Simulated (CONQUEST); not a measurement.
The system is TiAu.

```
CELL_PARAMETERS angstrom
2.95519 0.00000 0.00000
0.00000 4.61507 0.00000
0.00000 0.00000 4.94751
ATOMIC_POSITIONS crystal
Au 0.50000 0.75000 0.32411
Au 0.50000 0.25000 0.67589
Ti 0.00000 0.75000 0.82019
Ti 0.00000 0.25000 0.17981
```

The cell is a database's computed one.

- Program: CONQUEST 1.3
- Task: single point
- Functional: PBE
- Potentials or basis: PseudoDojo NC PBE, DZP, grid cutoff 150 Ha
- k mesh: 9 × 6 × 6
- Occupations: fermi-dirac, width 0.05 eV
- Spin: no spin polarisation

On this cell: pressure 1.6 GPa; largest force 0.294 eV/Å; band gap on the k mesh none (metal or under the smearing width).

The same run follows on a disturbed copy (atoms moved at random, drawn with an rms of 0.05 Å):

```xyz
4
Lattice="2.9552 0.0000 0.0000 0.0000 4.6151 0.0000 0.0000 0.0000 4.9475" Properties=species:S:1:pos:R:3 pbc="T T T"
Au    1.5001    3.5187    1.5759
Au    1.4843    1.1618    3.3345
Ti    2.9081    3.4319    4.0275
Ti    2.9175    1.1728    0.8482
```

Question: What changes?

Answer: The energy (extrapolated to zero smearing) moves by +6.5 meV/atom; pressure 1.8 GPa; largest force 0.507 eV/Å; band gap on the k mesh none (metal or under the smearing width).

Forces on the atoms (eV/Å):
```
Au  -0.236 -0.318 -0.170
Au  -0.179 -0.050 -0.014
Ti   0.211  0.245 -0.273
Ti   0.191  0.127  0.452
```

Stress tensor (GPa, compression positive):
```
-0.42  0.12  0.12
 0.12  3.25  0.32
 0.12  0.32  2.53
```

Caveats: the basis of atomic orbitals isn't converged, which shifts pressures, moduli and gaps.

Of two timed runs behind this (PBE single point), the shorter needed 3.5 min of wall time and the longer 4.8 min, on one thread of Intel Xeon at 2.6 GHz (Ice Lake). Launch command: `OMP_NUM_THREADS=1 Conquest`. The hosts were shared with other jobs.
